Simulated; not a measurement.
Runs of the program on AgAu. Symmetry: R-3m, No. 166, trigonal system. Conventional cell: a = 2.915 Å, b = 2.915 Å, c = 14.192 Å, α = 90.00°, β = 90.00°, γ = 120.00°. Au (site symmetry -3m) has 6 Ag at 2.90 Å and 6 Au at 2.92 Å as nearest neighbours. Ag (site symmetry -3m) has 6 Au at 2.90 Å and 6 Ag at 2.92 Å as nearest neighbours. The cell comes from a database or a generator and needn't be the stable form of this composition.

```tsv
level	cutoff (eV)	gap on the mesh (eV)	pressure (GPa)
r2SCAN0	500	none	(a)
PBE0	420	none	2.1
HSE06	420	none	1.9
PBEsol	420	none	-4.2
LDA	420	none	(b)
```

Alike in all rows: task projected density of states; potentials or basis built-in PAW; no spin polarisation; cell as given; k mesh 6 × 6 × 6; smearing fermi-dirac 0.05 eV; the mesh is coarse, so values aren't converged.

Question: Fill in the values left out.

Answer: (a) 0.5; (b) -8.7.

Caveats: all runs use coarse meshes; the PAW data sets come from PBE, with cores solved anew for the run's functional, which leaves a small shift of forces and pressure; the thresholds are loose for stress (some runs).

A k mesh can miss the band edges, and the runs leave out spin-orbit coupling on Ag, Au.

A gap of «none» marks a metal or a gap under the smearing width.

Cost: 5 timed runs behind this (inputs of 2 atoms) took 4.1 to 99 s of wall time each (median 66 s), on 2 threads of Intel Xeon at 2.5 GHz (Skylake/Cascade Lake). Launch command: `dft run input.yaml --threads 2 --pin off --max-ram 5632MiB --backend cpu --events-out ev --progress --plain --runs-dir out`. The hosts were shared, and the program was a development build.
